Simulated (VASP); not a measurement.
**Al5O8 (a cell with a defect) (Corundum): single point with PBE**

The system is Al5O8 (a cell with a defect) (Corundum).

```
Al O
1.0
    -4.76050   -2.74848    4.33187
     4.76050   -2.74848    4.33187
     0.00000    5.49695    4.33187
Al O
15 24
Direct
  0.85440 0.85575 0.34515
  0.85575 0.34515 0.85440
  0.34515 0.85440 0.85575
  0.16304 0.16304 0.16304
  0.64306 0.64644 0.14991
  0.64644 0.14991 0.64306
  0.14991 0.64306 0.64644
  0.64776 0.64776 0.64776
  0.16177 0.16023 0.62978
  0.16023 0.62978 0.16177
  0.62978 0.16177 0.16023
  0.85461 0.85461 0.85461
  0.34680 0.35245 0.84851
  0.35245 0.84851 0.34680
  0.84851 0.34680 0.35245
  0.59798 0.40375 0.74860
  0.09678 0.90460 0.74720
  0.07789 0.40285 0.24580
  0.60015 0.90773 0.25023
  0.74860 0.59798 0.40375
  0.24580 0.07789 0.40285
  0.25023 0.60015 0.90773
  0.74720 0.09678 0.90460
  0.40375 0.74860 0.59798
  0.90773 0.25023 0.60015
  0.90460 0.74720 0.09678
  0.40285 0.24580 0.07789
  0.40470 0.61439 0.24372
  0.90972 0.09465 0.24654
  0.90176 0.59653 0.75277
  0.40497 0.09235 0.74253
  0.24372 0.40470 0.61439
  0.75277 0.90176 0.59653
  0.74253 0.40497 0.09235
  0.24654 0.90972 0.09465
  0.61439 0.24372 0.40470
  0.09235 0.74253 0.40497
  0.09465 0.24654 0.90972
  0.59653 0.75277 0.90176
```

The cell isn't the ideal one: Al vacancy, charge -3, ions relaxed.

```yaml
Program: VASP 6.6.1
Task: single point
Functional: PBE
Potentials_or_basis: VASP PAW PBE potentials, release 64 (Al, O)
Cutoff: 520 eV
k_mesh: 3 × 3 × 3
Occupations: fermi-dirac, width 0.01 eV
Spin: no spin polarisation
Dipole_correction: no
Charge: -3
Further_INCAR_settings: LREAL = Auto; ALGO = Fast; EDIFF = 1e-07; NBANDS = 120; NELECT = 192.0
```

- Largest force: 0.041 eV/Å
- Band gap on the k mesh: 5.61 eV, direct

Forces in eV/Å, atoms in the order of the input:
```
Al  -0.018  0.010 -0.002
Al   0.017  0.010 -0.002
Al   0.000 -0.020 -0.002
Al   0.000  0.000  0.009
Al  -0.006  0.005  0.004
Al   0.007  0.002  0.004
Al  -0.002 -0.008  0.004
Al   0.000  0.000  0.004
Al  -0.023 -0.013 -0.002
Al   0.000  0.026 -0.002
Al   0.023 -0.013 -0.002
Al   0.000  0.000 -0.006
Al   0.012 -0.007  0.009
Al  -0.012 -0.007  0.009
Al   0.000  0.014  0.009
O   -0.005 -0.003 -0.001
O    0.008 -0.007  0.007
O    0.017 -0.033 -0.018
O   -0.002  0.002 -0.012
O    0.005 -0.003 -0.001
O    0.020  0.031 -0.018
O   -0.001 -0.003 -0.012
O    0.002  0.010  0.007
O    0.000  0.006 -0.001
O    0.003  0.000 -0.012
O   -0.010 -0.003  0.007
O   -0.037  0.002 -0.018
O    0.010 -0.013  0.000
O    0.016  0.004  0.009
O   -0.007  0.009  0.001
O   -0.012  0.004  0.003
O    0.006  0.015  0.000
O   -0.004 -0.011  0.001
O    0.003 -0.012  0.003
O   -0.011  0.012  0.009
O   -0.016 -0.002  0.000
O    0.009  0.008  0.003
O   -0.004 -0.016  0.009
O    0.011  0.002  0.001
```

Levels at points of the mesh, in eV from the valence-band top:
```tsv
k point	band 93	band 94	band 95	band 96	band 97	band 98	band 99	band 100
(0.00, 0.00, 0.00)	-0.53	-0.15	0.00	0.00	5.61	8.47	8.90	8.90
```

Wall time 4.3 min on 1 thread of Intel(R) Xeon(R) Platinum 8559C (Emerald Rapids), with other jobs on the host, peak memory 0.45 GiB.

Caveat: the cell carries a net charge on a neutralising background, which shifts energy and pressure; the cell is charged against a uniform background, so pressure and absolute levels hang on convention.
